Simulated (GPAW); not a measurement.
Crystal: ZrTiN2.

```xyz
4
Lattice="3.1587 0.0000 0.0000 0.0000 3.1587 0.0000 0.0000 0.0000 4.4597" Properties=species:S:1:pos:R:3 pbc="T T T"
Zr    0.0000    0.0000    0.0000
Ti    1.5794    1.5794    2.2298
N     1.5794    1.5794    0.0000
N     0.0000    0.0000    2.2298
```

The cell comes from a database or a generator and needn't be the stable form of this composition.

Base run:

* Program: GPAW 26.7.0
* Functional: PBEsol
* Potentials or basis: PAW data sets generated in the run's folder for this functional
* Cutoff: 800 eV
* Basis: pw
* k mesh: 7 × 7 × 5
* Occupations: fermi-dirac, width 0.05 eV
* Spin: no spin polarisation
* Hubbard terms: Ti d U = 2 eV

Its results: pressure -10.1 GPa.

Task: The run is repeated on the same cell with these changes: hubbard terms from Ti d U = 2 eV to Ti d U = 3 eV. What comes out?

Result: Pressure -9.5 GPa.

Caveats: U without spin polarisation on a metal has little footing.

Of two timed runs behind this (PBEsol+U band structure; inputs of 4 atoms), the shorter needed 1.9 min of wall time and the longer 2 min, on one thread of Arm Neoverse V2. The hosts were shared, so the times are rough.
